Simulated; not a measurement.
Crystal: NbRu3.

```xyz
4
Lattice="2.7751 0.0000 0.0000 -1.3875 2.4033 0.0000 0.0000 0.0000 9.0133" Properties=species:S:1:pos:R:3 pbc="T T T"
Ru    0.0000    1.6022    2.1190
Ru    0.0000    1.6022    6.8943
Ru    0.0000    0.0000    0.0000
Nb    0.0000    0.0000    4.5066
```

The cell comes from a database or a generator and needn't be the stable form of this composition.

A run of the program on this cell left the log below. Logs are shortened: lines on timing, memory, paths and dates and some standing lists are left out, and cuts for length are marked.

```text
Warning: RAYON_NUM_THREADS=2 ignored (pool sized by the plan → 2); use --threads N
Engine: dft, aarch64-unknown-linux-gnu
Pseudopotentials: kind: paw
Pseudopotential: Ru, paw, valence charge 16, recommended cutoff 420 eV (normal), Ru.paw
Pseudopotential: Nb, paw, valence charge 13, recommended cutoff 420 eV (normal), Nb.paw
Functional definition: PBEsol
  exchange = pbesol_x
  correlation = pbesol_c
Crystal: 4 atoms, lattice volume = 60.112 Å³
Basis set: ecut = 420 eV, 1195 PW (Γ), exchange–correlation on 40×40×128 points (8 copies of the dense FFT grid, shifted against one another)
Bands: 37, of which v1, the nominal top of the filled ones, is band 31 counted from 1 (30 counted from 0)
Symmetry: 12 space group operations
Space group: P-6m2 (ITA 187), of the structure as read, at distance tolerance 3.9e-5 Å
k-points: 32 of 363 (time reversal used)
Non-local potential: Ru, projectors of the file, l = 0: 3, l = 1: 2, l = 2: 2, l = 3: 1
Non-local potential: Nb, projectors of the file, l = 0: 3, l = 1: 2, l = 2: 2, l = 3: 1
PAW form: soft (Blöchl's): semilocal exchange-correlation on the pseudo side does not see the compensation charge
PAW frozen core: Ru, regenerated for the run's functional, and the local potential with it (the file was generated under x = pbe(κ = 0.804, μ = 0.2195149727645171), c = pbe(β = 0.06672455060314922))
PAW frozen core: Nb, regenerated for the run's functional, and the local potential with it (the file was generated under x = pbe(κ = 0.804, μ = 0.2195149727645171), c = pbe(β = 0.06672455060314922))
PAW one-centre angular grid: Ru, 590 points (default); XC on 64 Gauss nodes
PAW one-centre angular grid: Nb, 590 points (default); XC on 64 Gauss nodes
Initial density: superposition of atomic densities (neutral atoms: chi_scale 0, normalization atom), corrected by the library's trained network
[... 138 lines left out ...]
  E_ewald      = -7816.031874
  E_core_change = 0.948597  (= ΣΔE_core)
  E_smearing   = -0.026217  (= −TS)
  E_closure    = 0.000000  (closes the sum)
  Σ components = -21944.794736   (vs F -21944.794736, Δ=0.00e0)
--- Forces (eV/Å), atoms counted from 1 ---
  atom   1  Ru    -0.00000000    -0.00000000    -0.00086858
  atom   2  Ru    -0.00000000    -0.00000000     0.00086858
  atom   3  Ru     0.00000000     0.00000000     0.00000000
  atom   4  Nb     0.00000000     0.00000000     0.00000000
  max |Σ_I F_I| component: 3.93e-17 eV/Å
--- Stress (GPa, compression-positive) ---
        2.003242      -0.000000       0.000000
        0.000000       2.003242       0.000000
        0.000000       0.000000       2.004548
  P = ⅓ Tr σ = 2.0037 GPa (20.037 kbar)
--- Band table (eV; the first three rows and the last of 32) ---
  k-point 0: bands = ["-50.6799", "-50.3064", "-50.2846", "-32.1017", "-21.0101", "-20.3548", "-20.3034", "-20.3034", "-20.0283", "-19.9252", "-19.9252", "-19.9096", "-19.9096", "-8.2517", "-7.1064", "-7.1064", "14.7137", "16.2610", "16.5713", "17.4234", "19.5723", "19.5723", "19.8411", "19.8411", "19.8744", "20.1729", "20.4150", "20.4150", "20.7216", "21.5264", "21.5264", "22.2782", "22.2782", "23.5095", "23.5095", "23.5927", "23.5927"]
  k-point 1: bands = ["-50.6799", "-50.3065", "-50.2846", "-32.1017", "-21.0078", "-20.3627", "-20.3034", "-20.3034", "-20.0227", "-19.9252", "-19.9252", "-19.9095", "-19.9095", "-8.2518", "-7.1064", "-7.1064", "14.9366", "15.9816", "16.3835", "17.4354", "19.5635", "19.5635", "19.8453", "19.8453", "19.9372", "20.3554", "20.4067", "20.4067", "21.3124", "21.5352", "21.5352", "22.4817", "22.4817", "22.9731", "23.0043", "23.0043", "23.8858"]
  k-point 2: bands = ["-50.6706", "-50.2986", "-50.2782", "-32.0731", "-20.9909", "-20.4328", "-20.3190", "-20.2752", "-20.0626", "-19.9667", "-19.9518", "-19.9387", "-19.9211", "-8.2250", "-7.2828", "-7.1450", "15.0162", "16.5095", "16.8474", "17.6966", "19.2868", "19.3161", "19.7877", "19.7880", "19.9943", "20.1021", "20.4641", "20.6398", "20.9086", "21.2226", "21.4232", "22.2549", "22.2894", "22.4078", "23.5597", "23.6237", "23.7569"]
  k-point 31: bands = ["-50.5476", "-50.1951", "-50.1950", "-31.6854", "-20.9461", "-20.8035", "-20.7909", "-20.4582", "-20.4062", "-20.3086", "-20.2537", "-20.1795", "-20.1164", "-8.7276", "-8.3372", "-7.8656", "17.1267", "17.6426", "17.9334", "18.2051", "18.4895", "18.7952", "19.0013", "19.2683", "19.9321", "20.1481", "20.5912", "21.1084", "21.4563", "22.2534", "23.0276", "23.6586", "24.0396", "24.3737", "24.4063", "25.9556", "29.3048"]
--- Relaxed structure (6 steps of the walk, 5 accepted, 2 SCFs on fresh bases) ---
  F+E_penalty+E_count = -21944.79473564 eV   max|allowed force component| = 8.686e-4 eV/Å   (the final SCF, on the basis selected at the relaxed cell)
  cell:  # Å, volume = 56.9769 Å³
    - [2.7218317432323698, -2.9106214969021193e-33, 0.0]
    - [-1.3609158716161849, 2.3571754344661153, 0.0]
    - [0.0, 0.0, 8.880666902003224]
  atoms:
    - { symbol: Ru, position: [0.3333333333333333, 0.6666666666666666, 0.2342654694601461] }
    - { symbol: Ru, position: [0.3333333333333333, 0.6666666666666666, 0.7657345305398537] }
    - { symbol: Ru, position: [1.5407439555097887e-33, -2.775557561562891e-17, -7.518099239747809e-22] }
    - { symbol: Nb, position: [1.5407439555097887e-33, -2.775557561562891e-17, 0.49999999999999994] }
```

Problem. What input gives this log?

Solution. Relaxation of cell and atoms with PBEsol, no spin polarisation. The files as run (others can give the same):

input.yaml
```yaml
crystal:
  lattice:
    - [2.7750604702, 0.0, 0.0]
    - [-1.3875302351, 2.4032728643, 0.0]
    - [0.0, 0.0, 9.013267]
  atoms:
    - { symbol: Ru, position: [0.3333333333, 0.6666666667, 0.235094] }
    - { symbol: Ru, position: [0.3333333333, 0.6666666667, 0.764906] }
    - { symbol: Ru, position: [0.0, 0.0, 0.0] }
    - { symbol: Nb, position: [0.0, 0.0, 0.5] }
hamiltonian:
  xc: pbesol
  pseudopotentials: { kind: paw }
kpoints:
  mp_grid: { grid: [11, 11, 3] }
scf:
  occupations: { method: fermi_dirac, width: 0.05 }
output:
  forces: true
  stress: true
  eigenvalues: true
  write_density: true
  write_potential: true
  elf: true
  volumetric_format: npy
relax:
  f_tol: 0.01
  max_steps: 40
  cell: { stress_tol: 0.05, p_target: 2.0 }
```

Potentials or basis: built-in PAW.
Launch:
```console
$ dft run input.yaml --threads 2 --pin off --max-ram 5632MiB --backend cpu --events-out ev --progress --plain --runs-dir out
```

Caveat: the plane-wave basis is chosen anew once the cell has moved, so the energies of steps on either side of that aren't comparable; the PAW data sets come from PBE, with cores solved anew for the run's functional, which leaves a small shift of forces and pressure.

Time and hardware: the PBEsol cell relaxation behind this (4 atoms in its input) needed 32 s (wall time) on 2 threads of Arm Neoverse V1, with a peak memory of 0.37 GiB. The host was shared with other jobs. The program was a development build.
